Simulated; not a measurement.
SiOs: course of a relaxation

Level of theory: DFT PBE, scalar-relativistic, plane waves, PAW. (420 eV cutoff, 14×14×14 k-mesh, Gaussian smearing of 0.10 eV, no spin polarisation)

What was changed in ZrOs: Zr → Si on all its sites, cell and atoms relaxed.

Spin–orbit coupling is left out, which can shift energies with elements as heavy as these.

Input:

```yaml
crystal:
  lattice:
    - [2.9556962947, 0.0, 0.0]
    - [0.0, 2.9556962947, 0.0]
    - [0.0, 0.0, 2.9556962947]
  atoms:
    - { symbol: Si, position: [0.5, 0.5, 0.5] }
    - { symbol: Os, position: [0.0, 0.0, 0.0] }
basis:
  ecutwfc: 420
kpoints:
  mp_grid: { grid: [14, 14, 14] }
hamiltonian:
  xc: pbe
scf:
  occupations: { method: gaussian, width: 0.1 }
output:
  forces: true
  stress: true
  eigenvalues: true
relax:
  adjacent_minimum: "off"
  f_tol: 0.01
  max_steps: 60
  cell: { stress_tol: 0.1 }
```

F is the free energy. Steps run on the plane waves of an earlier cell, but the last one, and at times one on the way, on a freshly chosen basis, so a repeated geometry can differ a little in energy.

Steps:

```csv
step,F − F(1) (eV),largest force component (eV/Å),V (Å³/atom),P (GPa)
1,0.0000,0.000,12.911,0.84
2,-0.0001,0.000,12.966,-0.37
3,-0.0002,0.000,12.949,0.00
4,-0.0002,0.000,12.949,0.00
```

Relaxed structure:

```
CELL_PARAMETERS angstrom
2.95858 0.00000 0.00000
0.00000 2.95858 0.00000
0.00000 0.00000 2.95858
ATOMIC_POSITIONS crystal
Si 0.50000 0.50000 0.50000
Os 0.00000 0.00000 0.00000
```

It takes space group Pm-3m (No. 221, cubic). The conventional cell has a = 2.959 Å, b = 2.959 Å, c = 2.959 Å, α = 90.00°, β = 90.00°, γ = 90.00°. Around Si (site symmetry m-3m) lie 8 Os at 2.56 Å. Os (site symmetry m-3m) has 8 Si at 2.56 Å as nearest neighbours.

The run converged. The run took about 6 core-seconds.